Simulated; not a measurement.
**Field gradients of VCl3O from run to run**

Cell of run 1: a computed structure from the Materials Project (it need not be an observed phase).

```cif
data_VCl3O
_symmetry_space_group_name_H-M 'Pnma'
_symmetry_Int_Tables_number 62
_cell_length_a 4.9640
_cell_length_b 9.3769
_cell_length_c 11.5330
_cell_angle_alpha 90.000
_cell_angle_beta 90.000
_cell_angle_gamma 90.000
loop_
_atom_site_label
_atom_site_type_symbol
_atom_site_symmetry_multiplicity
_atom_site_Wyckoff_symbol
_atom_site_fract_x
_atom_site_fract_y
_atom_site_fract_z
V V 4 c 0.8576 0.7500 0.5459
Cl5 Cl 4 c 0.7416 0.7500 0.3674
Cl9 Cl 8 d 0.7769 0.0611 0.1315
O O 4 c 0.1769 0.7500 0.5506
```

One atom of each set is listed.

All runs are DFT with the program (plane waves and PAW, scalar-relativistic unless spin–orbit coupling is named, Γ-centred meshes, Fermi–Dirac smearing where given) in this cell.

Run 1: PBE, atoms as given; 420 eV, 5×3×2 k-points, smearing 0.02 eV.
Run 2: r2SCAN, atoms as given; 500 eV, 5×3×2 k-points, smearing 0.02 eV.
Run 3: PBE, atoms as given; 550 eV, 5×3×2 k-points, smearing 0.02 eV.

Problem. What does each run give, and what moves the gradients most?

Solution. 

```csv
run,V V_zz (η),Cl5 V_zz (η),Cl9 V_zz (η),O V_zz (η)
1,-4.75 (0.07),9.97 (0.92),-9.85 (1.00),-1.70 (0.04)
2,-4.58 (0.08),10.09 (0.87),9.96 (0.95),-1.24 (0.07)
3,-4.77 (0.07),9.97 (0.92),-9.85 (1.00),-1.70 (0.04)
```

V_zz in 10²¹ V/m². Against run 1, the gradient tensors on these sites move by at most 0.47 in run 2 (O), 0.02 in run 3. Taken one at a time, the functional (r2SCAN with its higher cutoff) moves the tensors on these sites by up to 0.47 (largest principal value of the change, on O), the cutoff by 0.02. On some sites the largest principal value moves to another axis from run to run, and the sign of V_zz can flip with it. On Cl9 η is near 1, so the change of sign is little more than a relabelling of axes.

In runs 1, 2, 3 the atoms aren't at the calculated equilibrium (largest force 0.58, 1.2, 0.59 eV/Å).

Run times: 3 timed runs behind this (inputs of 20 atoms) needed 43 to 84 s of wall time each, on one thread of Intel Xeon Platinum 8375C (Ice Lake). Launch command: `dft run input.yaml --threads 1 --pin off --max-ram 2560MiB --backend cpu --events-out ev --progress --plain --runs-dir out`. The hosts were shared with other jobs. The program was a development build.
